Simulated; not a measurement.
# 119Sn Mössbauer parameters in ZrO2 with Sn replacing Zr

Cell: a supercell of ZrO2 (fluorite type, Fm-3m) built from a COD entry, with the ions relaxed around the defect (PBE).

```cif
data_Zr7SnO16
_symmetry_space_group_name_H-M 'Fm-3m'
_symmetry_Int_Tables_number 225
_cell_length_a 10.1400
_cell_length_b 10.1400
_cell_length_c 10.1400
_cell_angle_alpha 90.000
_cell_angle_beta 90.000
_cell_angle_gamma 90.000
loop_
_atom_site_label
_atom_site_type_symbol
_atom_site_symmetry_multiplicity
_atom_site_Wyckoff_symbol
_atom_site_fract_x
_atom_site_fract_y
_atom_site_fract_z
Sn Sn 4 a 0.0000 0.0000 0.0000
Zr2 Zr 24 d 0.2500 0.2500 0.0000
Zr8 Zr 4 b 0.5000 0.5000 0.5000
O9 O 32 f 0.1246 0.1246 0.1246
O12 O 32 f 0.6253 0.3747 0.3747
```

One atom of each set is listed; the run and its k-mesh use a cell of 24 atoms with edges of 7.17, 7.17, 7.17 Å.

Level of theory: DFT, PBE, plane waves and PAW, scalar-relativistic, 420 eV cutoff, Γ-centred 3×3×3 k-points, Fermi–Dirac smearing 0.01 eV.

Isomer shifts (against SnO₂) follow from the electron density at the nucleus, δ = α(ρ − ρ₀), with α = 0.099 mm s⁻¹ a₀³ and ρ₀ = 183191.44 a₀⁻³ from a line fitted to 8 measured compounds at this level of theory (rms miss 0.12 mm/s). ΔE_Q = ½eQV_zz(1 + η²/3)^½ with Q = -0.132 b for the 23.9 keV state.

(1) Where do the absorption lines lie?

Answers

(1) Sn (1 atom a cell): δ = 0.03, |ΔE_Q| = 0.00 mm/s, a single line at 0.03 mm/s.

The defect repeats with the cell of 24 atoms, so it feels its images: sites between two images don't show the values beside a lone defect, and zeros or small values of η there can come from the images' arrangement. The relaxation keeps the site symmetry m-3m of the start, so the impurity can't leave its site; a start off the site could end lower. This high-symmetry form of ZrO2 is unstable when cold, to shifts of the oxygen columns, towards the tetragonal form. The symmetry of the cell holds that distortion back, wholly or in part, and it would change the field gradients, the more the larger the distortion. The cell keeps the host's lattice, where the PBE pressure is 7 GPa.

Timing: the run behind this (24 atoms in its input) took 23 s on one thread of Intel Xeon Platinum 8488C (Sapphire Rapids). Command: `dft run input.yaml --threads 1 --pin off --max-ram 2560MiB --backend cpu --events-out ev --progress --plain --runs-dir out`. The machine was shared with other jobs. The program was a development build.
